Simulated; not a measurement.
## SCF settings study, TiO₂

The cell (6 atoms) is TiO₂ as a measured crystal structure (space group P4_2/mnm). Source: COD entry 9004141, which need not be the ambient phase.

```
Ti O
1.0
     4.59300    0.00000    0.00000
     0.00000    4.59300    0.00000
     0.00000    0.00000    2.95900
Ti O
2 4
Cartesian
  0.0000 0.0000 0.0000
  2.2965 2.2965 1.4795
  1.4013 1.4013 0.0000
  0.8952 3.6978 1.4795
  3.1917 3.1917 0.0000
  3.6978 0.8952 1.4795
```

Atoms are numbered from 1 in the order listed.

Theory: development build ahead of 0.2.0, DFT, PBE, PAW, plane waves, scalar-relativistic.

- Plane-wave cutoff: 420 eV
- k-point mesh: 5×5×7 (Γ-centred)
- Occupations: Fermi–Dirac smearing, 0.03 eV
- Valence electrons: 48
- Spin: collinear, starting moments Ti1 1.00, Ti2 1.00 μB

The starting density is a sum of atomic densities. β is the mixing step of the charge; the magnetisation has a step of its own, which the program sets unless it is named.

Gaps of semilocal functionals run low against measured ones. Only one magnetic start was run, with no search, so the state need not be the lowest.

Launched as:
```sh
dft run input.yaml --threads 2 --pin off --max-ram 5120MiB --backend cpu --events-out ev --progress --plain --runs-dir out
```

Machine: 2 threads of AMD EPYC 9R45 96-Core Processor (Zen 5), on a shared host.

One run per row. The search for lower states is off throughout, and rows that name a mixer don't switch to direct minimisation unless they say so. “A, then B” is a new run with the settings A changed by B. Counts include iterations that the program adds to test a close or to solve more bands, and some failed runs stop two short of their limit.

| settings | iteration limit | outcome | wall time (s) | result against the default run |
| --- | --- | --- | --- | --- |
| default SCF settings | default | converged in 14 iterations | 2.9 | reference |
| linear mixing, β 0.5, no preconditioner | 80 | not converged after 80 iterations | 14 | cycles |
| linear mixing, β 0.5, no preconditioner, then a switch to direct minimisation allowed after 20 iterations, with a limit of 80 | 80 | converged in 58 iterations | 16 | the same free energy |
| linear mixing, β 0.5, no preconditioner, then Kerker preconditioner added | 80 | converged in 32 iterations | 2.3 | the same free energy |
| linear mixing, β 0.5, no preconditioner, then β lowered to 0.125 | 80 | not converged after 80 iterations | 5.2 | slow |
| linear mixing, β 0.5, no preconditioner, then mixing history raised to 8 | 80 | converged in 14 iterations | 1.7 | the same free energy |
| Broyden, β 0.3, preconditioner Resta | 80 | converged in 16 iterations | 2 | the same free energy |
| iteration limit 10 | 10 | not converged after 10 iterations | 1.2 | cut off early |
| iteration limit 10, then iteration limit raised to 200 | 200 | converged in 14 iterations | 1.6 | the same free energy |
| linear mixing, β 0.7, no preconditioner | 80 | not converged after 80 iterations | 37 | cycles |
| linear mixing, β 0.7, no preconditioner, then mixing history raised to 8 | 80 | converged in 12 iterations | 1.5 | the same free energy |
| linear mixing, β 0.7, no preconditioner, then Kerker preconditioner added | 80 | not converged after 80 iterations | 6.2 | slow |
| linear mixing, β 0.7, no preconditioner, then β lowered to 0.175 | 80 | converged in 70 iterations | 5.7 | the same free energy |
| linear mixing, β 0.7, no preconditioner, then a switch to direct minimisation allowed after 20 iterations, with a limit of 80 | 80 | converged in 59 iterations | 36 | the same free energy |
| Anderson, β 1.0, history 8, no preconditioner | 80 | converged in 11 iterations | 1.4 | the same free energy |
| Broyden, β 0.3, history 8, no preconditioner | 80 | converged in 16 iterations | 2.1 | the same free energy |
| Fermi–Dirac width 0.0005 eV, no switch to direct minimisation | 80 | converged in 14 iterations | 1.6 | free energy unchanged, zero-width estimate unchanged |
| cold smearing, width 2.0 eV | 80 | converged in 16 iterations | 1.8 | free energy shifted by +295 meV/atom, zero-width estimate shifted by +114 meV/atom, so these numbers say nothing of the material, forces change by up to 0.303 eV/Å, pressure 2.5 GPa against 5.2 |
| fixed occupations | 80 | input refused | 0.04 | inconsistent input (scf.occupations.method, magnetization): a σ = 0 step fill (method: fixed, or a smearing width below the step floor) with no hard lock on the total moment puts the same N_el/2 bands in each spin channel, [...] |
| cold smearing, width 0.05 eV | 80 | converged in 14 iterations | 1.6 | free energy unchanged, zero-width estimate unchanged |

With the default settings (MSR1 mixing, preconditioner Resta) the run converges, non-magnetic, a gap of 1.90 eV on the k-mesh. At the default threshold and band count the same state takes 11 iterations at best (“Anderson, β 1.0, history 8, no preconditioner”) and 70 at worst (“linear mixing, β 0.7, no preconditioner, then β lowered to 0.175”). 6 of 20 runs gave no result.
